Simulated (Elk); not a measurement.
Here is an Elk 11.2.3 (patched build) calculation.

elk.in

```
tasks
  0
  21

xctype
  20

rgkmax
  8.0

gmaxvr
  14.0

lmaxapw
  9

lmaxo
  8

nrmtscf
  1.5

nempty
  8

epspot
  1e-06

epsengy
  1e-05

maxscl
  120

stype
  3

swidth
  0.001837466

tforce
  .true.

plot1d
  10 80
  0.0 0.0 0.0
  0.5 0.0 0.5
  0.5 0.25 0.75
  0.375 0.375 0.75
  0.0 0.0 0.0
  0.5 0.5 0.5
  0.625 0.25 0.625
  0.5 0.25 0.75
  0.5 0.5 0.5
  0.375 0.375 0.75

sppath
  './'

avec
  0.00000000000 3.96275831516 3.96275831516
  3.96275831516 0.00000000000 3.96275831516
  3.96275831516 3.96275831516 0.00000000000

atoms
  2
  'Mg.in'
  1
  0.0000000000 0.0000000000 0.0000000000   0.000 0.000 0.000
  'O.in'
  1
  0.5000000000 0.5000000000 0.5000000000   0.000 0.000 0.000

ngridk
  11 11 11
```

Contents of Mg.in:

```
 'Mg'                                       : spsymb
 'magnesium'                                : spname
  -12.0000                                  : spzn
   44305.30466                              : spmass
  0.577350E-06    2.0300    43.7580    400    : rminsp, rmt, rmaxsp, nrmt
   5                                        : nstsp
   1   0   1   2.00000  T                   : nsp, lsp, ksp, occsp, spcore
   2   0   1   2.00000  F
   2   1   1   2.00000  F
   2   1   2   4.00000  F
   3   0   1   2.00000  F
   1                                        : apword
    0.1500   0  F                           : apwe0, apwdm, apwve
   0                                        : nlx
  5    : nlorb
   0   2                                    : lorbl, lorbord
    0.1500   0  F                           : lorbe0, lorbdm, lorbve
    0.1500   1  F
   1   2                                    : lorbl, lorbord
    0.1500   0  F                           : lorbe0, lorbdm, lorbve
    0.1500   1  F
   0   2                                    : lorbl, lorbord
    0.1500   0  F                           : lorbe0, lorbdm, lorbve
   -2.9139   0  T
   1   2                                    : lorbl, lorbord
    0.1500   0  F                           : lorbe0, lorbdm, lorbve
   -1.7134   0  T
   2   2
    0.3000   0  F
    0.3000   1  F
```

The input O.in:

```
 'O'                                        : spsymb
 'oxygen'                                   : spname
  -8.00000                                  : spzn
   29165.12205                              : spmass
  0.707107E-06    1.6600    30.4661    300    : rminsp, rmt, rmaxsp, nrmt
   4                                        : nstsp
   1   0   1   2.00000  T                   : nsp, lsp, ksp, occsp, spcore
   2   0   1   2.00000  F
   2   1   1   2.00000  F
   2   1   2   2.00000  F
   1                                        : apword
    0.1500   0  F                           : apwe0, apwdm, apwve
   0                                        : nlx
   3                                        : nlorb
   0   2                                    : lorbl, lorbord
    0.1500   0  F                           : lorbe0, lorbdm, lorbve
    0.1500   1  F
   1   2                                    : lorbl, lorbord
    0.1500   0  F                           : lorbe0, lorbdm, lorbve
    0.1500   1  F
   0   2                                    : lorbl, lorbord
    0.1500   0  F                           : lorbe0, lorbdm, lorbve
   -0.8727   0  T
```

Potentials or basis: APW+lo.

Run with:

```bash
$ OMP_NUM_THREADS=2 elk
```

(1) Predict the band gap along the path.

(2) Predict the band gap on the k mesh.

Answers

(1) 4.87 eV, direct.

(2) 4.87 eV, direct.

**Measured values to compare with.**

From “Electronic structure of alkaline earth and post-transition metal oxides”, 2009, arxiv:0908.1581, for a bulk crystal of MgO: band gap 7.83 eV.

Measured gap of MgO: 7.83 eV (quoted in “Electronic structure of alkaline earth and post-transition metal oxides”, 2009, arxiv:0908.1581). This calculation gives 4.87 eV (-2.96 eV). The value is that of PBE, without temperature or zero-point motion. Semilocal functionals fall short of measured gaps as a rule. The cell is a database's relaxed one, not the measured one, which moves gaps too.

Timing: the PBE band structure behind this (2 atoms in its input) took 11 s on 2 threads of Arm Neoverse V2. The host was shared with other jobs.
